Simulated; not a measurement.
Calculated ³³S NMR of the central transition for SnS

Cell: a Materials Project structure (computed, not necessarily an observed phase), its atoms then relaxed with PBE in this cell.

```cif
data_SnS
_symmetry_space_group_name_H-M 'Pnma'
_symmetry_Int_Tables_number 62
_cell_length_a 11.3920
_cell_length_b 3.9569
_cell_length_c 4.5328
_cell_angle_alpha 90.000
_cell_angle_beta 90.000
_cell_angle_gamma 90.000
loop_
_atom_site_label
_atom_site_type_symbol
_atom_site_symmetry_multiplicity
_atom_site_Wyckoff_symbol
_atom_site_fract_x
_atom_site_fract_y
_atom_site_fract_z
Sn Sn 4 c 0.6204 0.2500 0.3629
S S 4 c 0.3503 0.2500 0.0244
```

One atom of each set is listed.

Method: Kohn–Sham DFT, PBE, plane waves and PAW, scalar-relativistic, 420 eV cutoff, Γ-centred 3×8×7 k-points, Fermi–Dirac smearing 0.01 eV.

³³S has I = 3/2 and Q = -69.40 mb (Pyykkö 2018); at 18.8 T its Larmor frequency is ν₀ = 61.5 MHz. Only the quadrupole interaction is simulated: positions count from each site's isotropic chemical shift, and J coupling is left out, as are shift anisotropy and dipolar coupling, which fast spinning averages.

Question: Give C_Q, η, the quadrupolar product P_Q = |C_Q|(1 + η²/3)^½, the second-order isotropic shift and the breadth of the pattern (fast magic-angle spinning) for each S site.

Answer: 

```tsv
site	first shell	C_Q (MHz)	η	P_Q (MHz)	δ_QIS (ppm)	breadth (kHz)
S	3 Sn at 2.67 Å	6.36	0.09	6.37	-268	36.4
```

δ_QIS = −(ν_Q²/30ν₀²)[I(I+1) − 3/4](1 + η²/3) × 10⁶ ppm with ν_Q = 3|C_Q|/[2I(2I−1)]; it falls as 1/B₀² in ppm, and the breadth as 1/B₀ in kHz.

The broadest static pattern spans 93 kHz. The table holds for spinning faster than that; slower spinning leaves sidebands.

Without spin–orbit coupling (the program notes it for Sn) the gradients can shift by some per cent, and by up to a factor of two, as the program warns.

The run behind this (8 atoms in its input) took 2.8 min (wall time) on one thread of Arm Neoverse N1, with a peak memory of 0.63 GiB. Command: `dft run input.yaml --threads 1 --pin off --max-ram 3072MiB --backend cpu --events-out ev --progress --plain --runs-dir out`. The host was shared, so the time is rough. The program was a development build.
